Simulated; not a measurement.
**SCF settings and convergence: MgO**

The cell (2 atoms) is MgO as an experimental structure (space group Fm-3m). Source: COD entry 9006459, which need not be the ambient phase.

```yaml
crystal:
  lattice:
    - [0.00000, 2.12415, 2.12415]
    - [2.12415, 0.00000, 2.12415]
    - [2.12415, 2.12415, 0.00000]
  atoms:
    - { symbol: Mg, position: [0.00000, 0.00000, 0.00000] }
    - { symbol: O, position: [0.50000, 0.50000, 0.50000] }
```

Site labels below count the atoms in this order, from 1.

These are results of DFT, LDA, PAW, plane waves, scalar-relativistic (development build ahead of 0.2.0), not measurements.

| Item | Value |
| --- | --- |
| Plane-wave cutoff | 420 eV |
| k-point mesh | 8×8×8 (Γ-centred) |
| Occupations | Gaussian smearing, 0.05 eV |
| Valence electrons | 16 |
| Spin | off |

The starting density is a sum of atomic densities corrected by a trained network, so it is already close to self-consistency.

Gaps of semilocal functionals run low against measured ones.

The run was started with:
```sh
dft run input.yaml --threads 2 --pin off --max-ram 5120MiB --backend cpu --events-out ev --progress --plain --runs-dir out
```

Machine: 2 threads of Arm Neoverse V2, with other jobs on the host.

One run per row. The search for lower states is off throughout, and rows that name a mixer don't switch to direct minimisation unless they say so. “A, then B” is a new run with the settings A changed by B. Counts include iterations that the program adds to test a close or to solve more bands, and some failed runs stop two short of their limit.

| settings | iteration limit | outcome | wall time (s) | result against the default run |
| --- | --- | --- | --- | --- |
| default SCF settings | default | converged in 6 iterations | 0.45 | reference |
| cutoff 30 eV | 100 | input refused | 0.06 | inconsistent input (basis.ecutwfc, kpoints): the smallest per-k basis holds n_pw = 6 plane waves (k-point 12, counted from 0 among those solved) but the deck needs at least 9 band(s) per channel, [...] |
| direct minimisation with cold smearing | default | converged in 6 iterations | 0.71 | free energy unchanged, zero-width estimate unchanged |
| Broyden, β 0.9, history 8, no preconditioner | 100 | converged in 6 iterations | 0.37 | the same free energy |
| fixed occupations | 100 | converged in 6 iterations | 0.35 | free energy unchanged, zero-width estimate unchanged |
| Broyden, β 0.5, preconditioner Kerker scaled by the density of states | 100 | converged in 6 iterations | 0.37 | the same free energy |
| k-point mesh 4x4x4 | 100 | converged in 6 iterations | 0.26 | free energy shifted by +6.7 meV/atom |
| Anderson, β 0.02, history 8, no preconditioner | 100 | converged in 10 iterations | 0.42 | the same free energy |
| unknown smearing fermi | default | input refused | 0.02 | YAML parse error: error: line 17 column 26: unknown occupation method `fermi` (expected fermi_dirac ∣ gaussian ∣ methfessel_paxton ∣ cold ∣ fixed ∣ tetrahedron ∣ [...] |
| Broyden, β 0.1, history 8, no preconditioner | 100 | converged in 8 iterations | 0.38 | the same free energy |
| direct minimisation | 150 | converged in 4 iterations | 0.57 | the same free energy |

With the default settings (MSR1 mixing, preconditioner none) the run converges, with a gap of 4.41 eV on the k-mesh. At the default threshold and band count the same state takes 4 iterations at best (“direct minimisation”) and 10 at worst (“Anderson, β 0.02, history 8, no preconditioner”). 2 of 11 runs gave no result.
